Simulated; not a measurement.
**Zone-centre phonons of SnS at 50 GPa: input and output**

Theory: DFT LDA, scalar-relativistic, plane waves, PAW.

Launched with:
```bash
dft run input.yaml --threads 1 --pin off --max-ram 3072MiB --backend cpu --events-out ev --progress --plain --runs-dir out
```

Input (bare energies are in eV):
```yaml
crystal:
  lattice:
    - [0.0, 2.517852725, 2.517852725]
    - [2.517852725, 0.0, 2.517852725]
    - [2.517852725, 2.517852725, 0.0]
  atoms:
    - { symbol: Sn, position: [0.5, 0.5, 0.5] }
    - { symbol: S, position: [0.0, 0.0, 0.0] }
basis:
  ecutwfc: 420
kpoints:
  mp_grid: { grid: [14, 14, 14] }
hamiltonian:
  xc: lda
scf:
  occupations: { method: fermi_dirac, width: 0.15 }
output:
  eigenvalues: true
phonons:
  method: dfpt
  eigenvectors: true
```

Results section of the output:
```
--- Phonons (Γ-DFPT): 2 representative perturbations + reference, on 244 of 2744 k-points (Σ response iterations 6) ---
  k mesh reduced under 8 symmetry operations, with k and −k counted as one. Each operation leaves every solved perturbation unchanged. A smaller set is not used because it would not reduce the number of displacements ...
  ASR residual: 1.105e-4 → 0.000e0 eV/Å²; symmetrization residual: 1.268e-6 eV/Å²
  ASR residual per site (eV/Å²): 1.11e-4 5.03e-5
  Γ frequencies (cm⁻¹): 0.00 0.00 0.00 274.38 274.38 274.38
  non-analytic LO–TO correction: not included (Born effective charges unavailable; polar crystals: no LO–TO splitting at Γ)
```

The run took 20 s on 1 thread of Intel(R) Xeon(R) Platinum 8488C (Sapphire Rapids), on a shared host, peak memory 0.7 GiB.

In a metal, frequencies and elastic constants depend on the k mesh and the smearing, soft modes and shear constants most. Spin–orbit coupling is left out, which matters for heavy elements. Other phases may be more stable at this pressure. A semilocal functional can close a gap that the real compound has.

This rock-salt form isn't the usual stable structure of the compound at low pressure.